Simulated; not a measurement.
# NbB2: experiment and calculation

**The experiment to reproduce.**

“Evidence of unconventional superconductivity in the Ni-doped NbB2 system”, 2018, arxiv:1810.09976 reports, for a powder of NbB2: lattice constant a 3.1125 ± 0.0005 Å; lattice constant c 3.2653 ± 0.0004 Å.

The results are compared with them further down.

Computed with DFT PBE, scalar-relativistic, plane waves, PAW.

Cutoff 420 eV; k points 15×15×12 on the computed 3-atom cell (Γ-centred); Gaussian smearing, width 0.10 eV; no spin polarisation.

Relaxed structure, symmetry kept:

```cif
data_structure
_symmetry_space_group_name_H-M 'P6/mmm'
_symmetry_Int_Tables_number 191
_cell_length_a 3.1082
_cell_length_b 3.1082
_cell_length_c 3.3285
_cell_angle_alpha 90.000
_cell_angle_beta 90.000
_cell_angle_gamma 120.000
_cell_volume 27.85
loop_
_atom_site_label
_atom_site_type_symbol
_atom_site_symmetry_multiplicity
_atom_site_Wyckoff_symbol
_atom_site_fract_x
_atom_site_fract_y
_atom_site_fract_z
_atom_site_occupancy
Nb1 Nb 1 a 0.00000 0.00000 0.00000 1
B1 B 2 d 0.33333 0.66667 0.50000 1
```

| Property | Result |
| --- | --- |
| Space group | P6/mmm (No. 191) |
| Volume per atom | 9.28 Å³ |
| Formation energy from the elements' standard states (uncorrected) | -0.731 eV/atom |
| Kohn–Sham band gap | none (metal) |
| Density of states at the Fermi level | 1.06 states/eV per cell |
| Löwdin character within 0.5 eV of the Fermi level | Nb 4d 73 %, B 2p 23 % |
| Bulk modulus | 286 GPa |
| Its pressure derivative | 4.0 |
| Bader charges (e) | Nb (1 in the cell) 1.33, B (2 in the cell) -0.67 |

A measured lattice constant a of NbB2 is 3.1125 Å (powder; the paper above); the calculated 3.108 Å misses it by -0.1 %. 3 values of this kind are on record (3.1024 to 3.1125 Å); this one was drawn at random among those near their median, those with a stated uncertainty first. Measured lattice constant c of NbB2: 3.2653 Å (powder; the paper above). This calculation gives 3.329 Å (+1.9 %). 2 values of this kind are on record (3.2653 to 3.267 Å); this one was drawn at random, those with a stated uncertainty first. 1 more, off the median of the measured values, is set aside. The calculation is for 0 K without zero-point motion.

Cost: 9 runs of about 1.6 core-minutes in all, on Intel Xeon 6975P-C (Granite Rapids) (shared hosts).